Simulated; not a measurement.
**SiGe films: biaxial stress and wafer bow**

Plane-wave DFT, r2SCAN, scalar-relativistic PAW potentials, cutoff 500 eV, no spin-orbit coupling; no spin polarisation. SiGe in space group P6_3mc, a structure that wasn't matched to a measured phase, strained equally along a and b of the conventional cell, with c and the atoms relaxed within the symmetry (a film with c along the normal). Stress is the in-plane mean, tension positive.

| strain (%) | stress (GPa) | E − E(0) (meV/atom) |
| --- | --- | --- |
| -3.0 | -7.30 | 27.6 |
| -2.0 | -4.69 | 12.0 |
| -1.0 | ? | 2.9 |
| +0.0 | 0.01 | 0.0 |
| +1.0 | 2.10 | 2.8 |
| +2.0 | 4.00 | 11.1 |
| +3.0 | 5.74 | 24.3 |

Task: Fit the stress, get the biaxial modulus and predict the missing row.

Result: A parabola through the given rows is σ = 0.01 + 2.173 ε -0.0879 ε² GPa (ε in %), so M = dσ/dε = 217 GPa at zero. It predicts -2.25 GPa at -1.0 %; the run gave -2.25 GPa. The miss is 0.00 GPa, so the fit holds. The negative square term means that the film is stiffer in compression than in tension. The energies check it: E/V = Mε² at small strain, and a cubic fit with V = 21.30 Å³/atom gives M = 217 GPa, in agreement.

Task: How much does a 100 nm film at -0.3 % strain bow a 300 mm Si(001) wafer 775 μm thick?

Result: The fit, without its small constant, gives σ = -0.66 GPa. Stoney's formula, κ = 6σt_f/(M_s t_s²) with M_s = 180.5 GPa for Si(001) (literature), gives |κ| = 3.65×10⁻³ m⁻¹ and a bow κr²/2 = 41.1 μm at r = 150 mm, with the film side convex (compression pushes the centre up). This assumes a single-crystal or fully textured, unrelaxed film at 0 K.

Cost: about 8 core-minutes for the runs cited, on Intel Xeon Platinum 8488C (Sapphire Rapids) (shared hosts).

The film resists compression more than tension: at each strain magnitude, both the stress and the energy cost are larger on the compressive side. This is ordinary bond anharmonicity, as short-range repulsion steepens when bonds shorten while the restoring force weakens when they stretch. The recovered row lies inside the fitted range, so it supports interpolation but not extrapolation towards failure.

The space group and volume suggest a wurtzite-like tetrahedral network, whose basal plane corresponds to (111) of the cubic form. That would explain why the film's 217 GPa exceeds the 180.5 GPa of Si(001) even though germanium softens the lattice: in diamond-type semiconductors (111) is biaxially stiffer than (001), because in-plane strain there loads the stiff bond-stretching modes more. The modulus, and with it the bow, therefore shouldn't be carried over to the usual cubic SiGe(001) alloy film, which should be softer at equal strain. The bow follows from a chosen strain, not from a calculated lattice mismatch with the wafer.
